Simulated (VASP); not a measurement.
Set up this calculation in VASP 6.6.1, as the native input.

* Task: single point
* Functional: PBEsol
* Potentials or basis: VASP PAW PBE potentials, release 64 (Sn_d, S)
* Cutoff: 520 eV
* k mesh: 10 × 10 × 8
* Occupations: gaussian, width 0.02 eV
* Spin: no spin polarisation
* Further INCAR settings: ALGO = Normal; EDIFF = 1e-06

The structure of SnS lies in POSCAR:

```
SnS
1.0
    2.0740000000     -5.7400000000      0.0000000000
    2.0740000000      5.7400000000      0.0000000000
    0.0000000000      0.0000000000      4.1770000000
Sn S
2 2
Direct
    0.8800000000      0.1200000000      0.2500000000
    0.1200000000      0.8800000000      0.7500000000
    0.6510000000      0.3490000000      0.2500000000
    0.3490000000      0.6510000000      0.7500000000
```

Measurements of this composition are mostly on another form, of space group No. 62.

These files were run (other wordings do the same):

INCAR

```
SYSTEM = SnS
PREC = Accurate
ENCUT = 520
EDIFF = 1E-6
ISMEAR = 0
SIGMA = 0.02
LREAL = .FALSE.
LASPH = .TRUE.
NELM = 60
ALGO = Normal
ISIF = 2
LWAVE = .FALSE.
LCHARG = .FALSE.
GGA = PS
```

KPOINTS

```
Automatic mesh
0
G
  10 10 8
  0 0 0
```

Potentials or basis: VASP PAW PBE potentials, release 64 (Sn_d, S).

Launch:

```sh
$ cat potpaw_PBE.64/Sn_d/POTCAR potpaw_PBE.64/S/POTCAR > POTCAR
$ mpirun -np 1 vasp_std > vasp.out
```

It gave:

```yaml
Pressure: -4.3 GPa
Largest_force: 0.484 eV/Å
Band_gap_on_the_k_mesh: 0.58 eV, indirect (least direct gap 1.13 eV)
```

Caveat: the PAW data sets were made with another functional, which shifts forces and pressure a little; spin-orbit coupling is left out, which moves the levels of the heavy elements; the cell was measured hot, at 905 K.

Run time: 2.5 min on 1 thread of Intel(R) Xeon(R) 6975P-C (Granite Rapids) (shared host), peak memory 0.46 GiB.
